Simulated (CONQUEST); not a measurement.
SiRu2:

```
Ru Si
1.0
     4.01014    0.00000    0.00000
     0.00000    5.27355    0.00000
     0.00000    0.00000    7.39776
Ru Si
8 4
Direct
  0.75000 0.66649 0.56533
  0.25000 0.33351 0.43467
  0.75000 0.16649 0.93467
  0.25000 0.83351 0.06533
  0.25000 0.98614 0.71222
  0.75000 0.01386 0.28778
  0.25000 0.48614 0.78778
  0.75000 0.51386 0.21222
  0.75000 0.20036 0.59775
  0.25000 0.79964 0.40225
  0.75000 0.70036 0.90225
  0.25000 0.29964 0.09775
```

The cell is a database's computed one.

| Quantity | Value |
| --- | --- |
| Program | CONQUEST 1.3 |
| Task | single point |
| Functional | PBE |
| Potentials or basis | PseudoDojo NC PBE, DZP, grid cutoff 120 Ha |
| k mesh | 6 × 4 × 3 |
| Occupations | fermi-dirac, width 0.05 eV |
| Spin | no spin polarisation |

On this cell: pressure 9.4 GPa; largest force 0.194 eV/Å; band gap on the k mesh none (metal or under the smearing width).

The same run follows on a disturbed copy (atoms moved at random, drawn with an rms of 0.05 Å):

```
Ru Si
1.0
     4.01014    0.00000    0.00000
     0.00000    5.27355    0.00000
     0.00000    0.00000    7.39776
Ru Si
8 4
Cartesian
  3.0170 3.5445 4.1785
  1.0167 1.8008 3.2522
  3.0225 0.8708 6.8816
  1.0053 4.3809 0.5040
  0.9948 5.2171 5.2927
  2.9940 0.1088 2.1730
  1.0259 2.5905 5.8062
  2.9756 2.7327 1.5969
  3.0090 1.0705 4.3817
  1.0062 4.1688 2.9477
  3.0249 3.6523 6.6894
  1.0052 1.5811 0.7019
```

Task: What changes?

Result: The energy (extrapolated to zero smearing) moves by +11.5 meV/atom; pressure 9.8 GPa; largest force 0.988 eV/Å; band gap on the k mesh none (metal or under the smearing width).

Forces on the atoms (eV/Å):
```
Ru  -0.013  0.142  0.370
Ru  -0.400 -0.699 -0.558
Ru  -0.202  0.165  0.408
Ru  -0.020  0.453 -0.142
Ru   0.166 -0.164 -0.439
Ru   0.249 -0.178 -0.939
Ru  -0.159 -0.381  0.320
Ru   0.519 -0.245 -0.242
Si   0.062 -0.025  0.692
Si  -0.062  0.670  0.204
Si  -0.059  0.298  0.046
Si  -0.110 -0.052  0.260
```

Stress tensor (GPa, compression positive):
```
10.03  0.05  0.08
 0.05  9.35 -0.26
 0.08 -0.26 10.02
```

Caveats: the basis of atomic orbitals isn't converged, which shifts pressures, moduli and gaps.

Run times: of two timed runs behind this (PBE single point), the shorter took 4.5 min of wall time and the longer 11 min, on one thread of AMD EPYC 7R13 (Zen 3). Launch command: `OMP_NUM_THREADS=1 Conquest`. The hosts were shared, so the times are rough.
